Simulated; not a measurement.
**ZrB: pressure against volume**

ZrB, Fm-3m, a = 4.904 Å. The structure is a COD entry; whether it is the stable form wasn't checked. The program: PBE, PAW, 420 eV, Γ-centred 14×14×14 mesh on 2 atoms, Gaussian smearing 0.10 eV; no spin polarisation. Symmetry fixes shape and atoms, so the cell is only scaled; pressure is positive in compression.

```
V (Å³/atom) P (GPa)
     13.858    11.16
     14.301     5.17
     14.743     0.00
     15.185    -4.46
     15.628        ?
```

Problem. Take V0 = 14.743 Å³/atom, fit the third-order Birch–Murnaghan form to the other rows, and predict the missing pressure.

Solution. With the Eulerian strain f = ½[(V0/V)^(2/3) − 1] and y = P/[3f(1 + 2f)^(5/2)], the form is the line y = B0 + 1.5 B0 (B0′ − 4) f. Rows (f, y): 0.02107, 159.2; 0.01025, 159.8; -0.00975, 160.2. Means f = 0.007190, y = 159.73; Σ(Δf)² = 0.0004890, ΣΔfΔy = -0.01510; the slope is their ratio. y = 160.0 − 30.89 f GPa, so B0 = 160.0 GPa and B0′ = 4 + 2 × (-30.89)/(3 × 160.0) = 3.87. At V = 15.628, f = -0.01906, y = 160.59 and P = -8.33 GPa. The run gave -8.30 GPa, so the fit is 0.03 GPa too low, a small miss on the scale of the series. The form still works here, 33 % of the fitted range beyond its end.

Wall times with 2 atoms in the input, where recorded: PBE single point (4 runs), 1.5 to 1.7 s each on one thread of AMD EPYC 7R43 (Zen 3); PBE cell relaxation, 6 s on 2 threads of Intel Xeon Platinum 8488C (Sapphire Rapids). Each time covers all that its run computed. The hosts were shared, and the program was a development build.
